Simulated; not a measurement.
# BiO: the effect of functional

The system is BiO.

```
Bi O
1.0
     2.03912    1.17729    3.18357
    -2.03912    1.17729    3.18357
     0.00000   -2.35458    3.18357
Bi O
1 1
Direct
  0.00727 0.00727 0.00727
  0.26773 0.26773 0.26773
```

The cell comes from a database or a generator and needn't be the stable form of this composition.

The cell isn't the ideal one: volume scaled by 1.06.

Alike in all runs:

```yaml
Program: an electronic-structure code
Task: single point
Potentials_or_basis: all-electron LAPW, scalar-relativistic
Cutoff: 283 eV (chosen from the basis error)
Basis_error_allowed: 0.001 eV/atom
k_mesh: 8 × 8 × 8
Occupations: fermi-dirac, width 0.05 eV
Spin: no spin polarisation
```

```tsv
functional	pressure (GPa)
LDA	-8.6
PBEsol	?
r2SCAN	-5.9
```

Problem. What does the run with functional PBEsol give?

Solution. Pressure -6.7 GPa.

Caveats: an odd number of electrons without spin polarisation forces a metal; a magnetic or distorted state may lie lower.

Wall-clock times with 2 atoms in the input: LDA single point, 58 s; PBEsol single point, 64 s; r2SCAN single point, 76 s. They ran on one thread of Arm Neoverse N1. This isn't a like-for-like benchmark. The hosts were shared, so the times are rough. The program was a development build.
